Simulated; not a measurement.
This script for a single point of Ti₂GeC, space group P6_3/mmc with the program through its Python package holds a mistake.

`ti2gec.py`
```python
import sys

import dft as az
import numpy as np
import pandas as pd

ti2gec = (
    az.Lattice.from_parameters(3.087293, 3.087293, 12.915611, alpha=90, beta=90, gamma=120)
    .space_group(194)
    .atom('Ti', (2 / 3, 1 / 3, 0.589341))
    .atom('Ge', (2 / 3, 1 / 3, 0.25))
    .atom('C', (0.0, 0.0, 0.5))
)

base = (
    ti2gec.calculation()
    .functional(az.Functional.PBE)
    .pseudopotentials('paw')
    .basis(470)
    .kpoints(8, 8, 2)
    .occupations(az.OccupationsMethod.COLD)
    .spin('collinear', total=24, lock='hard')
    .scf(max_iterations=75)
    .stress()
    .forces()
)
try:
    res = base.run(threads=1, backend='cpu')
except az.NonConvergedError as error:
    sys.exit(f'no convergence: {error}')
except az.RefusalError as error:
    sys.exit(f'input refused: {error}')
data = res.report

energy = data['free_energy_ev']
print('Ti2GeC: {:.6f} eV = {:.6f} Ry = {:.6f} Ha'.format(energy, energy / 13.605693, energy / 27.211386))
print('Fermi level {:.4f} eV, {} k-points, {} symmetry operations'.format(data['fermi_energy_ev'], data['n_kpoints'], data['n_symmetry_ops']))

print('pressure by term (GPa)')
for term, tensor in data['stress_terms_gpa'].items():
    print(f'  {term:28s} {np.trace(np.array(tensor)) / 3:12.3f}')
print(f'  {"total":28s} {np.trace(np.array(data["stress_gpa"])) / 3:12.3f}')

table = pd.DataFrame(data['forces_ev_ang'], columns=['fx', 'fy', 'fz'])
table.insert(0, 'atom', [site['symbol'] for site in data['lattice']['sites']])
print(table.round(4).to_string())
```

Output of `python ti2gec.py`:
```text
DeckWarning: where an SCF of this run starts from atoms to list the orders of its open shells, Ti (sites 0, 1, 2, 3, from 0) starts with 2.00 μB on its 3d shell, in the place of the 3.00 μB that the [...]
DeckWarning: where an SCF of this run starts from atoms to list the orders of its open shells, Ge (sites 4, 5, from 0) starts with 2.00 μB on its 4p shell, in the place of the 3.00 μB that the deck [...]
DeckWarning: where an SCF of this run starts from atoms to list the orders of its open shells, C (sites 6, 7, from 0) starts with 2.00 μB on its 2p shell, in the place of the 3.00 μB that the deck [...]
DeckWarning: output.stress: scf.convergence.dr2_threshold = 1e-7 eV (the SCF's general default) is looser than the 8e-10 eV advised for a printed stress (1e-10 eV for each atom of the cell: 8). What [...]
Ti2GeC: -19047.155009 eV = -1399.940085 Ry = -699.970042 Ha
Fermi level 14.1262 eV, 20 k-points, 24 symmetry operations
pressure by term (GPa)
  kinetic                          1579.304
  hartree                          1616.507
  ewald                           -4153.509
  local_pseudopotential            1653.998
  nonlocal_pseudopotential         -536.441
  augmentation                      210.059
  nlcc                             -127.590
  hubbard                             0.000
  exx                                 0.000
  electric_field                      0.000
  mag_constraint                      0.000
  xc                               -167.856
  dispersion                          0.000
  external_charges                    0.000
  augmentation_tail                   0.000
  scf_correction                      0.003
  pulay_correction                    0.079
  total                              74.553
  atom   fx   fy      fz
0   Ti  0.0  0.0  3.7868
1   Ti  0.0  0.0  3.7868
2   Ti -0.0 -0.0 -3.7868
3   Ti  0.0 -0.0 -3.7868
4   Ge  0.0 -0.0 -0.0000
5   Ge -0.0  0.0  0.0000
6    C  0.0 -0.0  0.0000
7    C  0.0  0.0  0.0000
```
(Warnings from the package without file and line, shortened.)

The script ran to its end, but the result can't be trusted. Why?

The fault: an unphysical total moment is held. The cap on steps that the faulty run carried goes too. The correction:

```diff
--- before
+++ after
@@ -21,4 +21,2 @@
     .occupations(az.OccupationsMethod.COLD)
-    .spin('collinear', total=24, lock='hard')
-    .scf(max_iterations=75)
     .stress()
```

With that change:

```console
$ python ti2gec.py
Ti2GeC: -19097.046923 eV = -1403.607073 Ry = -701.803536 Ha
Fermi level 14.2060 eV, 20 k-points, 24 symmetry operations
pressure by term (GPa)
  kinetic                          1500.952
  hartree                          1557.609
  ewald                           -4153.509
  local_pseudopotential            1651.421
  nonlocal_pseudopotential         -493.699
  augmentation                      226.513
  nlcc                             -127.399
  hubbard                             0.000
  exx                                 0.000
  electric_field                      0.000
  mag_constraint                      0.000
  xc                               -160.633
  dispersion                          0.000
  external_charges                    0.000
  augmentation_tail                  -0.000
  scf_correction                      0.000
  pulay_correction                    0.051
  total                               1.305
  atom   fx   fy      fz
0   Ti -0.0  0.0 -0.0371
1   Ti  0.0 -0.0 -0.0371
2   Ti  0.0 -0.0  0.0371
3   Ti -0.0  0.0  0.0371
4   Ge -0.0  0.0  0.0000
5   Ge  0.0 -0.0 -0.0000
6    C -0.0  0.0  0.0000
7    C  0.0  0.0  0.0000
```

Caveats:
- Total energies depend on the potentials; only differences at equal settings carry meaning. A total without «per atom» is that of the cell as typed.
- The mesh is modest for a metal, so energies can be off by several to tens of meV an atom and pressures by half a GPa or more; differences at equal mesh fare better.
- Only differences from the Fermi energy are physical; the zero of the scale is a convention.
- Pressure is positive in compression.
- This cell is a computed structure, which may not be the phase found in nature.

(Lines on the test bed's own set-up are left out of the output.)

Cost: 6 timed runs behind this (inputs of 8 atoms) took 3.5 to 14 s of wall time each (median 8.6 s), on one thread (processor not recorded). The program was a development build.
